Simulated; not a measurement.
GaGeTe:

```xyz
6
Lattice="2.0361 1.1755 12.0049 -2.0361 1.1755 12.0049 0.0000 -2.3511 12.0049" Properties=species:S:1:pos:R:3 pbc="T T T"
Te    0.0000    0.0000   31.9222
Te    0.0000    0.0000    4.0925
Ge    0.0000    0.0000   24.4095
Ge    0.0000    0.0000   11.6053
Ga    0.0000    0.0000   26.8456
Ga    0.0000    0.0000    9.1691
```

The cell is a database's computed one.

Base run:

* Program: an electronic-structure code
* Functional: BLYP
* Potentials or basis: built-in PAW
* Cutoff: 420 eV
* Density cutoff: 1680 eV
* k mesh: 8 × 8 × 8
* Occupations: fermi-dirac, width 0.05 eV
* Spin: no spin polarisation

Its results: band gap on the k mesh 0.18 eV, direct; pressure 4.7 GPa; largest force 0.388 eV/Å.

Q: After a change of settings the same cell gave: band gap on the k mesh 0.22 eV, direct; pressure -0.6 GPa; largest force 0.028 eV/Å. Which change was it?
A. functional from BLYP to r2SCAN; cutoff from 420 eV to 500 eV; density cutoff from 1680 eV to 2000 eV
B. functional from BLYP to PBEsol
C. functional from BLYP to LDA; occupations from fermi-dirac, width 0.05 eV to fixed; potential files from those of the base run to others of the same set
D. functional from BLYP to LDA

A: B.

PBEsol binds more tightly than BLYP, so the same cell stands under less pressure.

Caveats: spin-orbit coupling is left out, which moves the levels of the heavy elements; the PAW data sets come from PBE, with cores solved anew for the run's functional, which leaves a small shift of forces and pressure; the potentials were made for another functional, which shifts forces and pressure (some runs).

Not every run made on this cell is shown here.

Timing: 7 timed runs behind this (inputs of 6 atoms) took 14 s to 11 min of wall time each (median 17 s), on 2 threads of various AMD EPYC, Arm Neoverse and Intel Xeon processors, plus one NVIDIA H100 GPU for one of the runs. Of these: PBEsol band structure, 15 s on 2 threads; PBEsol band structure with spin-orbit coupling, 9.8 min on 2 threads. The times give a sense of scale, and aren't a controlled comparison. The hosts were shared with other jobs. The program was a development build.
